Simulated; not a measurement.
# C interstitial in AlGaP$_{2}$

All numbers below come from an electronic-structure code, DFT PBE, scalar-relativistic, plane waves, PAW. Run with 420 eV cutoff, 2×2×2 k-mesh, shifted by half a step, Gaussian smearing of 0.01 eV, collinear spin in charge +1, +3 alone.

Host crystal, relaxed:

```cif
data_structure
_symmetry_space_group_name_H-M 'P 1'
_symmetry_Int_Tables_number 1
_cell_length_a 3.8961
_cell_length_b 3.8961
_cell_length_c 5.5020
_cell_angle_alpha 90.000
_cell_angle_beta 90.000
_cell_angle_gamma 90.000
_cell_volume 83.52
loop_
_atom_site_label
_atom_site_type_symbol
_atom_site_fract_x
_atom_site_fract_y
_atom_site_fract_z
_atom_site_occupancy
Al1 Al 0.50000 0.50000 0.50000 1
Ga1 Ga 0.00000 0.00000 0.00000 1
P1 P 0.00000 0.50000 0.25116 1
P2 P 0.50000 0.00000 0.74884 1
```

Supercell of 32 atoms, rows in host cell vectors: 0 -2 1; 0 2 1; -2 0 -1. Atoms relax at the host's cell from a start displaced at random by 0.06 Å near the defect, so other minima may exist. The cell is small, so energies carry finite-size errors of tenths of an eV. The host's Kohn–Sham gap is 1.63 eV.

Defect: C interstitial at (0.500, 0.500, 0.000) of the host cell, charge +1.

**Question.** Give the relaxed supercell.

**Answer.**
```xyz
33
Lattice="0.0000 -7.7922 5.5020 0.0000 7.7922 5.5020 -7.7922 0.0000 -5.5020" Properties=species:S:1:pos:R:3 pbc="T T T"
Al   -1.9884   -1.8770    2.6615
Al   -1.7720    1.9979    2.5870
Al   -1.8160   -5.8738    2.8073
Al   -2.0099    5.8943    2.8218
Al   -5.8047   -2.0703    2.6764
Al   -5.6634   -5.9705    2.7673
Al   -5.7083    1.7774    2.7162
Al   -5.8844   -2.1142   -2.6054
Ga   -3.7073   -4.0198    0.0140
Ga   -3.8636   -0.0226   -0.0091
Ga   -3.8302   -0.0559    5.4928
Ga   -4.0190    3.8944    0.0126
Ga   -8.3458   -3.3325   -0.0089
Ga   -7.6584   -0.1793    5.4694
Ga   -7.7807    0.1327   -0.0314
Ga   -7.7598    3.8734   -0.0093
P     0.0311   -2.0369    1.4288
P     0.3533    1.8555    1.1838
P     0.1022    1.9895    6.9189
P    -0.0727   -1.6915    6.9880
P    -3.8919   -2.0061    1.2821
P    -3.7268   -5.9362    1.4101
P    -3.7973    1.9331    1.3341
P    -3.9488    5.7897    1.4496
P    -2.1943   -3.8137    3.9979
P    -1.8839    0.0620    4.0338
P    -1.8801    0.0055    9.7034
P    -1.8496    3.8748    4.0545
P    -5.8758   -3.9888    4.0664
P    -5.8192   -0.0892   -1.3525
P    -5.7421   -0.1593    4.0733
P    -5.7424    3.5527    4.2998
C    -6.9996   -4.6792   -0.0091
```
Around the defect: 2 P at 1.79 Å, 1 Ga at 1.90 Å. The run ended with a moment of 1.00 μB, which may not be the ground spin state.

Wall time of the runs, where recorded: PBE single point (32 atoms), 7.1 s on 4 threads of Arm Neoverse V2; PBE relaxation (4 runs, 33 atoms), 59 s to 4 min each on 4 threads of Intel Xeon Platinum 8488C (Sapphire Rapids). Launch command of the longest: `dft run input.yaml --threads 4 --pin off --max-ram 10240MiB --backend cpu --events-out ev --progress --plain --runs-dir out`. Each time covers all that its run computed. The machines were shared with other jobs. The program was a development build.
